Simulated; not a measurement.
The calculation used DFT PBE, scalar-relativistic, plane waves, PAW.

Settings: cutoff 420 eV, Γ-centred mesh 8×8×6 on the computed 4-atom cell, Gaussian smearing of 0.02 eV; no spin polarisation.

```
CELL_PARAMETERS angstrom
3.90929 0.00000 0.00000
0.00000 3.90929 0.00000
0.00000 0.00000 5.52212
ATOMIC_POSITIONS crystal
Zn 0.50000 0.05756 0.76306
Zn 0.00000 0.50000 0.23694
Se 0.00000 0.00000 0.50000
S 0.50000 0.50000 0.00000
```

(1) Is this geometry at equilibrium? Which atom feels the largest force?

(2) Give all forces and the stress.

## Answers

(1) It isn't. Atom 4 (S) feels (0.00, 1.31, 0.51) eV/Å, 1.405 eV/Å in size.

(2)
```json
{"atom": "Zn1", "Fx": "0.000", "Fy": "-1.277", "Fz": "-0.559"}
{"atom": "Zn2", "Fx": "0.000", "Fy": "-0.067", "Fz": "-0.025"}
{"atom": "Se3", "Fx": "0.000", "Fy": "0.033", "Fz": "0.079"}
{"atom": "S4", "Fx": "0.000", "Fy": "1.311", "Fz": "0.506"}
```
Stress (GPa, compression positive):
```
1.88 0.00 0.00
0.00 4.11 2.66
0.00 2.66 3.39
```

Cost: the PBE single point behind this (4 atoms in its input) took 32 s (wall time) on one thread (processor not recorded). The program was a development build.
